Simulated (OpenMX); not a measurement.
# MnAu (P1) in OpenMX: convergence with ElectronicTemperature

Aim: find how far ElectronicTemperature must go before the results for MnAu settle, at PBE. This setting moves, with any that are tied to it; all else stays.

Everything below comes from runs of OpenMX 3.8.5. Logs are shortened: lines on timing, memory, paths and dates and some standing lists are left out, and cuts for length are marked.

## 1. The cell of the first run

The typed cell holds 2 atoms: a = 3.189 Å, b = 3.189 Å, c = 3.310 Å, α = 90.00°, β = 90.00°, γ = 90.00°.

The cell comes from a database or a generator and needn't be the stable form of this composition.

The cell isn't the ideal one: atoms moved at random, drawn with an rms of 0.1 Å.

## 2. With ElectronicTemperature 3000 K

The input, MnAu.dat:

```
System.CurrrentDirectory             ./
System.Name                          MnAu
DATA.PATH                            ./DFT_DATA13
level.of.stdout                      1
level.of.fileout                     0
Species.Number                       2
<Definition.of.Atomic.Species
  Au  Au7.0-s3p2d2           Au_PBE13
  Mn  Mn6.0-s2p2d1           Mn_PBE13
Definition.of.Atomic.Species>

Atoms.Number                         2
Atoms.SpeciesAndCoordinates.Unit     Ang
<Atoms.SpeciesAndCoordinates
    1  Au   -0.0213644575   -0.0903429567   -0.0471721675   8.500  8.500
    2  Mn    1.5676441732    1.6659812635    1.6749429317   9.500  5.500
Atoms.SpeciesAndCoordinates>

Atoms.UnitVectors.Unit               Ang
<Atoms.UnitVectors
     3.1887250000    0.0000000000    0.0000000000
     0.0000000000    3.1887250000    0.0000000000
     0.0000000000    0.0000000000    3.3098630000
Atoms.UnitVectors>

scf.XcType                           GGA-PBE
scf.SpinPolarization                 on
scf.ElectronicTemperature            3000.0
scf.energycutoff                     400.0
scf.maxIter                          160
scf.EigenvalueSolver                 band
scf.Kgrid                            7 7 7
scf.Mixing.Type                      rmm-diisk
scf.Init.Mixing.Weight               0.01
scf.Min.Mixing.Weight                0.001
scf.Max.Mixing.Weight                0.2
scf.Mixing.History                   40
scf.Mixing.StartPulay                15
scf.criterion                        1.0e-8
scf.stress.tensor                    on
MD.Type                              nomd
```

Potentials or basis: OpenMX 2013 PBE set, Au7.0-s3p2d2, Mn6.0-s2p2d1, grid cutoff 400 Ry.

Run with:

```sh
$ openmx MnAu.dat -nt 1 > MnAu.std
```

Run time: 77 s. Hardware: 1 thread of AMD EPYC 9R45 (Zen 5), shared host; peak memory 0.85 GiB.

What came out:

| Item | Value |
| --- | --- |
| Free energy | -5729.1897 eV |
| Pressure | 3.8 GPa |
| Largest force | 0.912 eV/Å |
| Band gap on the k mesh | none (metal or under the smearing width) |
| Net moment | 4.15 μB per cell |
| Site moments | Au -0.14; Mn +4.29 μB |
| Mulliken charges | Au -0.48; Mn +0.48 e |

## 3. With ElectronicTemperature 2000 K

Changes to MnAu.dat since step 2:

```diff
@@ -27,3 +27,3 @@
 scf.SpinPolarization                 on
-scf.ElectronicTemperature            3000.0
+scf.ElectronicTemperature            2000.0
 scf.energycutoff                     400.0
```

Potentials or basis: OpenMX 2013 PBE set, Au7.0-s3p2d2, Mn6.0-s2p2d1, grid cutoff 400 Ry.

Run with:

```sh
$ openmx MnAu.dat -nt 1 > MnAu.std
```

Wall time 75 s (1 thread of AMD EPYC 9R45 (Zen 5), shared host); peak memory 0.85 GiB.

What came out:

```yaml
Free_energy: -5729.1234 eV
Pressure: 4.0 GPa
Largest_force: 0.918 eV/Å
Band_gap_on_the_k_mesh: none (metal or under the smearing width)
Net_moment: 4.21 μB per cell
Site_moments: Au -0.14; Mn +4.35 μB
Mulliken_charges: Au -0.49; Mn +0.49 e
```

## 4. With ElectronicTemperature 1200 K

Changes to MnAu.dat since step 3:

```diff
@@ -27,3 +27,3 @@
 scf.SpinPolarization                 on
-scf.ElectronicTemperature            2000.0
+scf.ElectronicTemperature            1200.0
 scf.energycutoff                     400.0
```

Run with:

```sh
$ openmx MnAu.dat -nt 1 > MnAu.std
```

Run time: 78 s. Hardware: 1 thread of AMD EPYC 9R45 (Zen 5), shared host; peak memory 0.85 GiB.

What came out:

* Free energy: -5729.0945 eV
* Pressure: 4.2 GPa
* Largest force: 0.925 eV/Å
* Band gap on the k mesh: none (metal or under the smearing width)
* Net moment: 4.26 μB per cell
* Site moments: Au -0.12; Mn +4.39 μB
* Mulliken charges: Au -0.49; Mn +0.49 e

## 5. With ElectronicTemperature 800 K

Changes to MnAu.dat since step 4:

```diff
@@ -27,3 +27,3 @@
 scf.SpinPolarization                 on
-scf.ElectronicTemperature            1200.0
+scf.ElectronicTemperature            800.0
 scf.energycutoff                     400.0
```

Run with:

```sh
$ openmx MnAu.dat -nt 1 > MnAu.std
```

Run time: 72 s. Hardware: 1 thread of AMD EPYC 9R45 (Zen 5), shared host; peak memory 0.86 GiB.

Results:

```
Free energy            : -5729.0873 eV
Pressure               : 4.3 GPa
Largest force          : 0.929 eV/Å
Band gap on the k mesh : none (metal or under the smearing width)
Net moment             : 4.29 μB per cell
Site moments           : Au -0.12; Mn +4.41 μB
Mulliken charges       : Au -0.49; Mn +0.49 e
```

## 6. With ElectronicTemperature 500 K

Changes to MnAu.dat since step 5:

```diff
@@ -27,3 +27,3 @@
 scf.SpinPolarization                 on
-scf.ElectronicTemperature            800.0
+scf.ElectronicTemperature            500.0
 scf.energycutoff                     400.0
```

Potentials or basis: OpenMX 2013 PBE set, Au7.0-s3p2d2, Mn6.0-s2p2d1, grid cutoff 400 Ry.

Run with:

```sh
$ openmx MnAu.dat -nt 1 > MnAu.std
```

Wall time 73 s (1 thread of AMD EPYC 9R45 (Zen 5), shared host); peak memory 0.85 GiB.

Results:

```
Free energy            : -5729.0844 eV
Pressure               : 4.5 GPa
Largest force          : 0.932 eV/Å
Band gap on the k mesh : none (metal or under the smearing width)
Net moment             : 4.32 μB per cell
Site moments           : Au -0.11; Mn +4.42 μB
Mulliken charges       : Au -0.49; Mn +0.49 e
```

## 7. With ElectronicTemperature 300 K

Changes to MnAu.dat since step 6:

```diff
@@ -27,3 +27,3 @@
 scf.SpinPolarization                 on
-scf.ElectronicTemperature            500.0
+scf.ElectronicTemperature            300.0
 scf.energycutoff                     400.0
```

Run with:

```sh
$ openmx MnAu.dat -nt 1 > MnAu.std
```

Wall time 71 s (1 thread of AMD EPYC 9R45 (Zen 5), shared host); peak memory 0.86 GiB.

What came out:

```yaml
Free_energy: -5729.0834 eV
Pressure: 4.6 GPa
Largest_force: 0.935 eV/Å
Band_gap_on_the_k_mesh: none (metal or under the smearing width)
Net_moment: 4.33 μB per cell
Site_moments: Au -0.10; Mn +4.43 μB
Mulliken_charges: Au -0.49; Mn +0.49 e
```

## 8. With ElectronicTemperature 150 K

Changes to MnAu.dat since step 7:

```diff
@@ -27,3 +27,3 @@
 scf.SpinPolarization                 on
-scf.ElectronicTemperature            300.0
+scf.ElectronicTemperature            150.0
 scf.energycutoff                     400.0
```

Run with:

```sh
$ openmx MnAu.dat -nt 1 > MnAu.std
```

Wall time 76 s (1 thread of AMD EPYC 9R45 (Zen 5), shared host); peak memory 0.85 GiB.

What came out:

- Free energy: -5729.0832 eV
- Pressure: 4.6 GPa
- Largest force: 0.936 eV/Å
- Band gap on the k mesh: none (metal or under the smearing width)
- Net moment: 4.34 μB per cell
- Site moments: Au -0.10; Mn +4.44 μB
- Mulliken charges: Au -0.49; Mn +0.49 e

## 9. With ElectronicTemperature 75 K

Changes to MnAu.dat since step 8:

```diff
@@ -27,3 +27,3 @@
 scf.SpinPolarization                 on
-scf.ElectronicTemperature            150.0
+scf.ElectronicTemperature            75.0
 scf.energycutoff                     400.0
```

Potentials or basis: OpenMX 2013 PBE set, Au7.0-s3p2d2, Mn6.0-s2p2d1, grid cutoff 400 Ry.

Run with:

```sh
$ openmx MnAu.dat -nt 1 > MnAu.std
```

MnAu.out:

```text
Required cutoff energy (Ryd) for 3D-grids = 400.0000
      Used cutoff energy (Ryd) for 3D-grids = 434.8985, 434.8985, 403.6473
  Num. of grids of a-, b-, and c-axes = 40, 40, 40

  Num.Grid1.    40
  Num.Grid2.    40
  Num.Grid3.    40

  Cell_Volume =    227.112301743585 (Bohr^3)
  GridVol     =      0.003548629715 (Bohr^3)
  Cell vectors (bohr) of the grid cell (gtv)
    gtv_a =  0.150645412573,  0.000000000000,  0.000000000000
    gtv_b =  0.000000000000,  0.150645412573,  0.000000000000
    gtv_c =  0.000000000000,  0.000000000000,  0.156368353243
    |gtv_a| =  0.150645412573
    |gtv_b| =  0.150645412573
    |gtv_c| =  0.156368353243

***********************************************************

***********************************************************
                  SCF history at MD= 1
***********************************************************

   SCF=   1  NormRD=  1.000000000000  Uele= -36.105250141426
   SCF=   2  NormRD=  3.783279061689  Uele= -36.092266575766
   SCF=   3  NormRD=  3.760288286906  Uele= -36.091227985165
   SCF=   4  NormRD=  2.480568128958  Uele= -36.013510519988
   SCF=   5  NormRD=  1.897652243178  Uele= -36.022513697448
   SCF=   6  NormRD=  1.521598426538  Uele= -36.105539842521
   SCF=   7  NormRD=  1.245674713389  Uele= -36.177215312874
   SCF=   8  NormRD=  1.025058736637  Uele= -36.223738948254
   SCF=   9  NormRD=  0.846076974384  Uele= -36.253092995942
   SCF=  10  NormRD=  0.695566559482  Uele= -36.271586601662
[... 8 lines left out ...]
   SCF=  19  NormRD=  0.002259946676  Uele= -36.310327281037
[... 185 lines left out ...]
  px          1    0.135779576  0.175507596   0.311287173  -0.039728020
  py          1    0.135514572  0.175137528   0.310652100  -0.039622957
  pz          1    0.132244345  0.169155053   0.301399397  -0.036910708
   sum over m      0.403538493  0.519800177   0.923338670  -0.116261684
   sum over m+mul  3.392860002  3.509362829   6.902222831  -0.116502828
  d3z^2-r^2   0    0.975660167  0.945144993   1.920805160   0.030515174
  dx^2-y^2    0    0.972552107  0.945453476   1.918005583   0.027098632
  dxy         0    0.952146963  0.932565154   1.884712118   0.019581809
  dxz         0    0.947678895  0.927357032   1.875035926   0.020321863
  dyz         0    0.949294652  0.928697242   1.877991893   0.020597410
   sum over m      4.797332784  4.679217896   9.476550681   0.118114888
  d3z^2-r^2   1    0.020935627  0.019718623   0.040654250   0.001217005
  dx^2-y^2    1    0.019503390  0.017968413   0.037471803   0.001534977
  dxy         1    0.005210747  0.003695991   0.008906737   0.001514756
  dxz         1    0.004978357  0.002537255   0.007515612   0.002441101
  dyz         1    0.005466441  0.003216647   0.008683088   0.002249794
   sum over m      0.056094562  0.047136929   0.103231490   0.008957633
   sum over m+mul  4.853427346  4.726354825   9.579782171   0.127072521

    2   Mn          Up spin      Down spin     Sum           Diff
            multiple
  s           0    1.001270272  1.002789634   2.004059906  -0.001519362
   sum over m      1.001270272  1.002789634   2.004059906  -0.001519362
  s           1    0.412729916  0.313459780   0.726189696   0.099270135
   sum over m      0.412729916  0.313459780   0.726189696   0.099270135
   sum over m+mul  1.414000188  1.316249414   2.730249602   0.097750773
  px          0    0.999561335  1.001268718   2.000830053  -0.001707383
  py          0    0.999575977  1.001261230   2.000837206  -0.001685253
  pz          0    0.999533098  1.001315314   2.000848412  -0.001782217
   sum over m      2.998670409  3.003845262   6.002515671  -0.005174853
  px          1    0.099838936  0.067466721   0.167305657   0.032372216
  py          1    0.099545002  0.067449194   0.166994196   0.032095809
  pz          1    0.096346464  0.065090629   0.161437093   0.031255835
   sum over m      0.295730402  0.200006543   0.495736945   0.095723860
   sum over m+mul  3.294400812  3.203851805   6.498252616   0.090549007
  d3z^2-r^2   0    0.976216164  0.043096296   1.019312460   0.933119868
  dx^2-y^2    0    0.974611603  0.046120885   1.020732488   0.928490718
  dxy         0    0.940890166  0.141788896   1.082679062   0.799101271
  dxz         0    0.935820718  0.144427616   1.080248334   0.791393102
  dyz         0    0.938370433  0.140091740   1.078462172   0.798278693
   sum over m      4.765909084  0.515525433   5.281434517   4.250383651
   sum over m+mul  4.765909084  0.515525433   5.281434517   4.250383651

***********************************************************
       xyz-coordinates (Ang) and forces (Hartree/Bohr)
***********************************************************

<coordinates.forces
  2
    1    Au    -0.02136  -0.09034  -0.04717  -0.000592340940  0.016466445502  0.007745106194
    2    Mn     1.56764   1.66598   1.67494   0.000588683451 -0.016385878753 -0.007922435035
coordinates.forces>

***********************************************************
       Fractional coordinates of the final structure
***********************************************************

     1     Au     0.99330000000000   0.97166800000000   0.98574799999275
     2     Mn     0.49162099999216   0.52246000000000   0.50604600000060
```

MnAu.std:

```text
*******************************************************
 Welcome to OpenMX   Ver. 3.8.5
 Copyright (C), 2002-2014, T. Ozaki
 OpenMX comes with ABSOLUTELY NO WARRANTY.
 This is free software, and you are welcome to
 redistribute it under the constitution of the GNU-GPL.
*******************************************************
[... 216 lines left out ...]
  Uzs   =       0.000000000000
  Uzo   =       0.000000000000
  Uef   =       0.000000000000
  UvdW  =       0.000000000000
  Utot  =    -210.539919307528

*******************************************************
             MD or geometry opt. at MD = 1
*******************************************************

outputting data on grids to files...

The calculation was normally finished.
```

Wall time 78 s (1 thread of AMD EPYC 9R45 (Zen 5), shared host); peak memory 0.85 GiB.

What came out:

```yaml
Free_energy: -5729.0831 eV
Pressure: 4.6 GPa
Largest_force: 0.936 eV/Å
Band_gap_on_the_k_mesh: none (metal or under the smearing width)
Net_moment: 4.34 μB per cell
Site_moments: Au -0.10; Mn +4.44 μB
Mulliken_charges: Au -0.49; Mn +0.49 e
```

## 10. The series at a glance

| ElectronicTemperature | energy less the tightest run, at zero smearing (meV/atom) | pressure (GPa) | largest force (eV/Å) | largest site moment (μB) | SCF cycles | CPU time (s) | peak memory (GiB) |
| --- | --- | --- | --- | --- | --- | --- | --- |
| 3000 K | 9.74 | 3.84 | 0.912 | 4.29 | 28 | 77 | 0.85 |
| 2000 K | 4.38 | 3.98 | 0.918 | 4.35 | 27 | 75 | 0.85 |
| 1200 K | 1.40 | 4.19 | 0.925 | 4.39 | 28 | 78 | 0.85 |
| 800 K | 0.49 | 4.34 | 0.929 | 4.41 | 25 | 72 | 0.86 |
| 500 K | 0.16 | 4.47 | 0.932 | 4.42 | 26 | 73 | 0.85 |
| 300 K | 0.05 | 4.56 | 0.935 | 4.43 | 25 | 71 | 0.86 |
| 150 K | 0.00 | 4.60 | 0.936 | 4.44 | 27 | 76 | 0.85 |
| 75 K | 0.00 | 4.60 | 0.936 | 4.44 | 28 | 78 | 0.85 |

Against the tightest run, the energy stays within 1 meV/atom from 800 K on; the pressure stays within 0.1 GPa from 300 K on; the largest force stays within 0.005 eV/Å from 500 K on; the largest site moment stays within 0.02 μB from 500 K on. The tightest run that finished is the yardstick and may itself not be fully converged.

Caveats: the transition metal has a single d function, too few for pressures, volumes and moments; the basis of atomic orbitals isn't converged, which shifts pressures, moduli and gaps.
